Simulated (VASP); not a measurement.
# GaSb (F-43m) in VASP: notebook, part 2 of 2

VASP 6.6.1. The steps go on from the part before.

## (3) Single point, PBE+D3(BJ)

This run uses another cell than the first one, of 28.74 Å³/atom, 1.004 times its volume.

Contents of INCAR:

```
  PREC = Accurate
  ENCUT = 500
  EDIFF = 1E-6
  ISMEAR = 0
  SIGMA = 0.05
  LREAL = False
  LASPH = True
  NELM = 120
  ALGO = Normal
  ISIF = 2
  LWAVE = False
  LCHARG = False
  GGA = PE
  IVDW = 12
  NBANDS = 16
  GGA_COMPAT = False
```

Contents of KPOINTS:

```
regular mesh
0
Gamma
  6 6 6
```

Contents of POSCAR:

```
GaSb
1.0
    0.0000000000      3.0630737977      3.0630737977
    3.0630737977      0.0000000000      3.0630737977
    3.0630737977      3.0630737977      0.0000000000
Ga Sb
1 1
Direct
    0.0000000000      0.0000000000      0.0000000000
    0.7500000000      0.7500000000      0.7500000000
```

Potentials or basis: VASP PAW PBE potentials, release 64 (Ga_d, Sb).

Launch:

```sh
cat potpaw_PBE.64/Ga_d/POTCAR potpaw_PBE.64/Sb/POTCAR > POTCAR
mpirun -np 1 vasp_std > vasp.out
```

OUTCAR:

```text
PREC = Accurate
   ENCUT = 500
   EDIFF = 1E-6
   ISMEAR = 0
   LREAL = False
   LASPH = True
   NELM = 120
   ISIF = 2
   GGA = PE
   IVDW = 12
 IVDW          = 12

 ion  position               nearest neighbor table
   1  0.000  0.000  0.000-   2 2.65   2 2.65   2 2.65   2 2.65
   2  0.750  0.750  0.750-   1 2.65   1 2.65   1 2.65   1 2.65

  LATTYP: Found a face centered cubic cell.
 ALAT       =     6.1261475954

  Lattice vectors:

 A1 = (   0.0000000000,   3.0630737977,   3.0630737977)
 A2 = (   3.0630737977,   0.0000000000,   3.0630737977)
 A3 = (   3.0630737977,   3.0630737977,   0.0000000000)

Analysis of symmetry for initial positions (statically):
=====================================================================
 Subroutine PRICEL returns:
 Original cell was already a primitive cell.

 Routine SETGRP: Setting up the symmetry group for a
 face centered cubic supercell.

 Subroutine GETGRP returns: Found 24 space group operations
 (whereof 24 operations were pure point group operations)
 out of a pool of 48 trial point group operations.

The static configuration has the point symmetry T_d .

Analysis of symmetry for dynamics (positions and initial velocities):
=====================================================================
 Subroutine PRICEL returns:
 Original cell was already a primitive cell.

 Routine SETGRP: Setting up the symmetry group for a
 face centered cubic supercell.

 Subroutine GETGRP returns: Found 24 space group operations
 (whereof 24 operations were pure point group operations)
 out of a pool of 48 trial point group operations.

The dynamic configuration has the point symmetry T_d .

 Subroutine INISYM returns: Found 24 space group operations
 (whereof 24 operations are pure point group operations),
 and found     1 'primitive' translations

----------------------------------------------------------------------------------------

                                     Primitive cell
[... 100 lines left out ...]
   IMIX   =      4    mixing-type and parameters
     AMIX     =   0.40;   BMIX     =  1.00
     AMIX_MAG =   1.60;   BMIX_MAG =  1.00
  volume/ion in A,a.u.               =      28.74       193.94
  Fermi-wavevector in a.u.,A,eV,Ry     =   1.111727  2.100860 16.815947  1.235937
  Thomas-Fermi vector in A             =   2.248293
   LORBIT       =      0    0 simple, 1 ext, 2 COOP (PROOUT), +10 PAW based schemes
   GGA     = PE    functional components
   LHFCALC =     F    Hartree Fock is set to
   AEXX    =    0.0000 exact exchange contribution
   IVDW    =    12    specifies the selected vdW correction
   LEPSILON=     F    determine dielectric tensor
   LRPA    =     F    only Hartree local field effects (RPA)
 non-spin polarized calculation
 Gauss-broadening in eV      SIGMA  =   0.05
  energy-cutoff  :      500.00
  volume of cell :       57.48
 maximum number of plane-waves:      1476
   NGX = 15   NGY = 15   NGZ = 15

 number of electron      17.9999987 magnetization

 Free energy of the ion-electron system (eV)
  ---------------------------------------------------
  ext. energy  EPLUGINS =         0.00000000
  ---------------------------------------------------
  free energy    TOTEN  =        -7.32453054 eV

  energy without entropy =       -7.32411592  energy(sigma->0) =       -7.32432323

 E-fermi :   4.8627     XC(G=0):  -9.0662

 val. band max:        4.8438378162   @ k =   0.0000   0.0000   0.0000
 cond. band min:       5.2301621188   @ k =   0.5000   0.0000   0.0000
 fundamental gap:      0.3863243026
 Fermi energy:         4.8626790368

 k-point     1 :       0.0000    0.0000    0.0000
  band No.  band energies     occupation
      1     -10.1961      2.00000
      2     -10.1961      2.00000
      3     -10.1961      2.00000
      4     -10.1471      2.00000
      5     -10.1471      2.00000
      6      -6.6118      2.00000
[... 281 lines left out ...]
      3     -10.1731      2.00000
      4     -10.1548      2.00000
      5     -10.1454      2.00000
      6      -4.1385      2.00000
[... 8 lines left out ...]
     15      14.8440      0.00000
     16      16.1757      0.00000

------------------------ aborting loop because EDIFF is reached ----------------------------------------

 Edisp (eV)   -0.66207

 E8    (eV) :    -0.3105

  FORCE on cell =-STRESS in cart. coord.  units (eV):
  Direction    XX          YY          ZZ          XY          YZ          ZX
  --------------------------------------------------------------------------------------
  -------------------------------------------------------------------------------------
  Total       0.08167     0.08167     0.08167     0.00000    -0.00000     0.00000
  in kB       2.27659     2.27659     2.27659     0.00000    -0.00000     0.00000
  external pressure =        2.28 kB  Pullay stress =        0.00 kB

 VOLUME and BASIS-vectors are now :
 -----------------------------------------------------------------------------
  energy-cutoff  :      500.00
  volume of cell :       57.48
      direct lattice vectors                 reciprocal lattice vectors
     0.000000000  3.063073798  3.063073798    -0.163234722  0.163234722  0.163234722
     3.063073798  0.000000000  3.063073798     0.163234722 -0.163234722  0.163234722
     3.063073798  3.063073798  0.000000000     0.163234722  0.163234722 -0.163234722

 POSITION                                       TOTAL-FORCE (eV/Angst)
 -----------------------------------------------------------------------------------
      0.00000      0.00000      0.00000         0.000000      0.000000      0.000000
      4.59461      4.59461      4.59461        -0.000000     -0.000000     -0.000000
 -----------------------------------------------------------------------------------
    total drift:                               -0.000000     -0.000000     -0.000000

  FREE ENERGIE OF THE ION-ELECTRON SYSTEM (eV)
  ---------------------------------------------------
  free  energy   TOTEN  =        -7.9865969154 eV

  energy  without entropy=       -7.9861822909  energy(sigma->0) =       -7.98638960
```

OSZICAR:

```text
N       E                     dE             d eps       ncg     rms          rms(c)
DAV:   1     0.841363934723E+02    0.84136E+02   -0.84906E+03   512   0.135E+03
DAV:   2    -0.596729090186E+00   -0.84733E+02   -0.81498E+02   592   0.306E+02
DAV:   3    -0.724838660320E+01   -0.66517E+01   -0.66375E+01   608   0.661E+01
DAV:   4    -0.737774384034E+01   -0.12936E+00   -0.12934E+00   656   0.104E+01
DAV:   5    -0.738053373526E+01   -0.27899E-02   -0.27898E-02   624   0.137E+00    0.319E+00
DAV:   6    -0.733600269762E+01    0.44531E-01   -0.63786E-02   744   0.392E+00    0.190E+00
DAV:   7    -0.732289447686E+01    0.13108E-01   -0.39955E-02   592   0.155E+00    0.365E-01
DAV:   8    -0.732396282951E+01   -0.10684E-02   -0.44850E-03   688   0.744E-01    0.866E-02
DAV:   9    -0.732446074594E+01   -0.49792E-03   -0.65004E-04   592   0.202E-01    0.310E-02
DAV:  10    -0.732451410721E+01   -0.53361E-04   -0.54998E-05   616   0.431E-02    0.918E-03
DAV:  11    -0.732452977004E+01   -0.15663E-04   -0.21496E-05   608   0.318E-02    0.671E-03
DAV:  12    -0.732453086854E+01   -0.10985E-05   -0.19839E-06   648   0.868E-03    0.218E-03
DAV:  13    -0.732453054488E+01    0.32366E-06   -0.10492E-07   400   0.341E-03
   1 F= -.79865969E+01 E0= -.79863896E+01  d E =-.414625E-03
```

Run time: 24 s. Hardware: 1 thread of Intel Xeon 8259CL, shared host; peak memory 0.19 GiB.

What came out:

- Free energy: -7.9866 eV
- Pressure: 0.2 GPa
- Dispersion energy per atom: -0.331 eV

Levels at points of the mesh, in eV from the Fermi level:
| k point | band 7 | band 8 | band 9 | band 10 | band 11 | band 12 |
| --- | --- | --- | --- | --- | --- | --- |
| (0.00, 0.00, 0.00) | -0.03 | -0.03 | -0.03 | -0.02 | 2.75 | 2.75 |
| (0.50, 0.00, 0.00) | -6.37 | -1.17 | -1.17 | 0.37 | 3.72 | 3.72 |
| (0.50, 0.50, 0.00) | -6.82 | -2.59 | -2.59 | 0.88 | 1.23 | 8.63 |

Caveat: spin-orbit coupling is left out, which moves the levels of the heavy elements; pairwise dispersion overbinds metals, which lowers pressure and volume.

## (4) Comparison with measurements

Step 2. Measured gap of GaSb: 0.811 eV (direct; 4.2 K; a printed reference work, data compilation). This calculation gives 0.03 eV (-0.78 eV). Spin-orbit coupling on Ga, Sb is left out. The value is that of PBE+D3(BJ) on a finite k mesh, which can miss the band edges, without temperature or zero-point motion. Semilocal functionals fall short of measured gaps as a rule.
